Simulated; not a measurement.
**SbAs under changes of volume**

One of the cells (26.599 Å³/atom); the others are scaled copies at fixed shape and fractional positions:

```
CELL_PARAMETERS angstrom
2.03271 1.17359 3.71659
-2.03271 1.17359 3.71659
0.00000 -2.34718 3.71659
ATOMIC_POSITIONS crystal
Sb 0.77090 0.77090 0.77090
As 0.22910 0.22910 0.22910
```

The cell is a database's computed one.

- Program: an electronic-structure code
- Functional: r2SCAN
- Potentials or basis: built-in PAW
- Cutoff: 500 eV (not typed: the program's choice for these potentials)
- k mesh: 8 × 8 × 8
- Occupations: fermi-dirac, width 0.05 eV
- Spin: no spin polarisation

```csv
volume (Å³/atom),energy over the lowest point (meV/atom),pressure (GPa),largest force (eV/Å)
25.003,19.43,4.3,0.346
25.535,7.97,2.6,0.198
26.067,1.66,1.2,0.062
26.599,0.00,-0.2,0.063
27.131,?,?,?
27.663,8.83,-2.4,0.287
28.194,18.52,-3.4,0.388
```

Q: What does the run at 27.131 Å³/atom give?

A: Energy over the lowest point 2.53 meV/atom; pressure -1.4 GPa; largest force 0.179 eV/Å.

Worked out: A Birch-Murnaghan fit of order 3 (a polynomial in V^(-2/3)) to the other rows has its minimum at 26.54 Å³/atom with B0 = V·E''(V) = 64 GPa and B' = 4.2 at fixed shape and positions, which overstates the stiffness. It gives 2.53 meV/atom at 27.131 Å³/atom, against the run's 2.53, and -dE/dV = -1.3 GPa, against -1.4.

Energies are extrapolated to zero smearing.

Caveats: the PAW data sets come from PBE, with cores solved anew for the run's functional, which leaves a small shift of forces and pressure.

Cost: 7 timed runs behind this (r2SCAN single point; inputs of 2 atoms) took 9.4 to 14 s of wall time each (median 12 s), on one thread of Intel Xeon at 2.3 GHz. Launch command: `dft run input.yaml --threads 1 --pin off --max-ram 3584MiB --backend cpu --events-out ev --progress --plain --runs-dir out`. The hosts were shared, so the times are rough. The program was a development build.
